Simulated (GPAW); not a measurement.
Runs of GPAW 26.7.0 on Cu2O (Cuprite). The structure is cubic, space group Pn-3m (No. 224). The conventional cell has a = 4.260 Å, b = 4.260 Å, c = 4.260 Å, α = 90.00°, β = 90.00°, γ = 90.00°. Around Cu (site symmetry -3m) lie 2 O at 1.84 Å. O (site symmetry -43m) is surrounded by 4 Cu at 1.84 Å. 

```tsv
task	level	potentials or basis	cutoff (eV)	older calculator (legacy_gpaw)	band path	band points	eigensolver	grid spacing	gap on the mesh (eV)	V0 of scaled cells (Å³/atom)	B0 (GPa)
equation of state	vdW-DF-cx	GPAW PAW data sets (gpaw-data 1.2.1), pw	800	-	-	-	-	-	-	(c)	118
equation of state	revPBE+D3	the program's PAW data sets (release 1.2.1) made for this functional, pw	800	-	-	-	-	-	-	13.56	98
band structure	optB88-vdW	GPAW PAW data sets (gpaw-data 1.2.1), pw	800	yes	GXMGRX,MR	100	-	-	(a)	-	-
equation of state	BP86+D3	PAW data sets generated in the run's folder for this functional, pw	800	-	-	-	-	-	-	12.95	113
band structure	PBE	GPAW PAW data sets (gpaw-data 1.2.1), fd	-	-	GXMGRX,MR	60	-	0.16 Å	(b)	-	-
```

Alike in all rows: no spin polarisation; cell as given; k mesh 5 × 5 × 5; smearing fermi-dirac 0.05 eV.

**Question.** Estimate the missing entries.

**Answer.** (a) 0.65; (b) 0.55; (c) 13.24.

Caveats: with these Cu and Au data sets, volumes or pressures lay over 1.5 % or 2 GPa off other programs in two to four cells of ten (some runs); the run has no spin polarisation (some runs); the PAW data sets were made with another functional, which shifts forces and pressure a little (some runs).

Wall-clock times with 6 atoms in the input: optB88-vdW band structure, 3.3 min; BP86+D3 equation of state, 3.8 min; revPBE+D3 equation of state, 3.9 min; vdW-DF-cx equation of state, 4 min; PBE band structure, 22 min. They ran on one thread of Intel Xeon Platinum 8375C (Ice Lake). The times give a sense of scale, and aren't a controlled comparison. The hosts were shared with other jobs, which can slow a run.
